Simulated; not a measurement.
## Band structure of YMg

```
Y Mg
1.0
     3.79700    0.00000    0.00000
     0.00000    3.79700    0.00000
     0.00000    0.00000    3.79700
Y Mg
1 1
Direct
  0.50000 0.50000 0.50000
  0.00000 0.00000 0.00000
```

Atoms are numbered in the order listed.

Conventional cell: a = 3.797 Å, b = 3.797 Å, c = 3.797 Å, α = 90.00°, β = 90.00°, γ = 90.00°. Y (atom 1) has 8 Mg at 3.29 Å as nearest neighbours. Mg (atom 2) is surrounded by 8 Y at 3.29 Å.

The cell comes from COD entry 1539461, which wasn't checked; take it as a given geometry.

Spin polarisation is left out, and whether a magnetic state lies lower isn't shown here.

All numbers below come from DFT, PBE, all-electron LAPW, Dirac equation with spin-orbit coupling.

Sampling and basis: a Γ-centred 9×9×9 k mesh, Fermi–Dirac smearing of 0.05 eV, basis error target 1 meV/atom, no spin polarisation.

Points in fractions of the reciprocal vectors of this cell: Γ (0, 0, 0), X (0, 0.5, 0), M (0.5, 0.5, 0), R (0.5, 0.5, 0.5). The path joins them by straight lines in the order Γ–X–M–Γ–R–X–R–M; legs that retrace an earlier one aren't tabulated. Energies are in eV from the Fermi level.

Task: List the levels at M between -14 and 3 eV.

Result: -2.53 (×2), -0.42 (×2), -0.10 (×2), 0.01 (×2), 2.09 (×2), 2.12 (×2).

Task: List the levels at Γ between -14 and 3 eV.

Result: -5.60 (×2), -0.23 (×4).

Task: List the levels at R between -14 and 3 eV.

Result: -1.22 (×4), -1.21 (×2), 1.92 (×2).

Task: What is the band gap?

Result: none: bands cross the Fermi level, a metal.

Cost: the run behind this (2 atoms in its input) took 29 s on one thread (processor not recorded). The command was `dft run input.yaml --threads 1 --pin off --max-ram 2048MiB --backend cpu --events-out ev --progress --plain --runs-dir out`. The program was a development build.
